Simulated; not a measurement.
Band structure of YRh

```
CELL_PARAMETERS angstrom
3.40700 0.00000 0.00000
0.00000 3.40700 0.00000
0.00000 0.00000 3.40700
ATOMIC_POSITIONS crystal
Y 0.50000 0.50000 0.50000
Rh 0.00000 0.00000 0.00000
```

Atom numbers follow the list: Y1, Rh2.

The cell is COD entry 2310893, as deposited and not checked against the literature; nothing was relaxed.

Computed with an electronic-structure code, DFT, PBE, all-electron LAPW, Dirac equation with spin-orbit coupling.

Sampling and basis: a Γ-centred 11×11×11 k mesh, Fermi–Dirac smearing of 0.05 eV, basis error target 1 meV/atom, no spin polarisation.

Points in fractions of the reciprocal vectors of this cell: Γ (0, 0, 0), X (0, 0.5, 0), M (0.5, 0.5, 0), R (0.5, 0.5, 0.5). The path runs Γ–X–M–Γ–R–X–R–M. Energies are in eV from the Fermi level; (×n) counts levels within 4 meV of each other, which need not be degenerate by symmetry.

Problem. List the levels at Γ between -14 and 3.5 eV.

Solution. -5.88 (×2), -3.92 (×4), -1.76 (×4), -1.53 (×2), 2.22 (×4).

Problem. List the levels at M between -14 and 3.5 eV.

Solution. -4.09 (×2), -3.78 (×2), -2.70 (×2), -2.59 (×2), -0.68 (×2), 0.24 (×2), 1.78 (×2), 1.79 (×2), 2.89 (×2).

Problem. List the levels at R between -14 and 3.5 eV.

Solution. -2.49 (×4), -2.38 (×2), -1.15 (×2), -0.96 (×4), -0.62 (×4).

Problem. What is the band gap?

Solution. none: bands cross the Fermi level, a metal.

Cost: the run behind this (2 atoms in its input) took 4 min of wall time on one thread of Arm Neoverse V1, with a peak memory of 0.6 GiB. The command was `dft run input.yaml --threads 1 --pin off --max-ram 2048MiB --backend cpu --events-out ev --progress --plain --runs-dir out`. The host was shared, so the time is rough. The program was a development build.
